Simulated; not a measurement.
Space group I4/mmm (No. 139). a = 3.360 Å, b = 3.360 Å, c = 12.800 Å, α = 90.00°, β = 90.00°, γ = 90.00°
```tsv
atom	site	symmetry	x	y	z
Bi	4e	4mm	0.0000	0.0000	0.3630
Pd	2a	4/mmm	0.0000	0.0000	0.0000
```

Equation of state of this Bi2Pd structure (not necessarily the ground state), with shape and atoms relaxed at each volume where symmetry leaves them free. It has no gap at any of these volumes. Computed with an electronic-structure code, DFT PBEsol, scalar-relativistic, plane waves, PAW.

Plane waves to 420 eV, a k mesh through Γ of 18×18×18 on the computed 3-atom cell and Gaussian smearing (0.10 eV); no spin polarisation.

```tsv
V (Å³/atom)	E − E(largest V) (meV/atom)	P (GPa)
22.638	6.39	5.01
23.360	-9.60	2.21
24.083	-14.35	0.00
24.805	-10.31	-1.69
25.528	0.00	-2.83
```

Fit a third-order Birch–Murnaghan equation to E(V).

V0 = 24.08 Å³/atom, B0 = 63 GPa, B0' = 8.5.

Spin-orbit coupling is left out, which matters for the bands of heavy elements.

Cost: 5 of the runs behind this (inputs of 3 atoms) took 3.7 to 4.7 min of wall time each (median 4 min), on one thread of Arm Neoverse V1 or Intel Xeon Platinum 8488C (Sapphire Rapids). The hosts were shared, and the program was a development build.
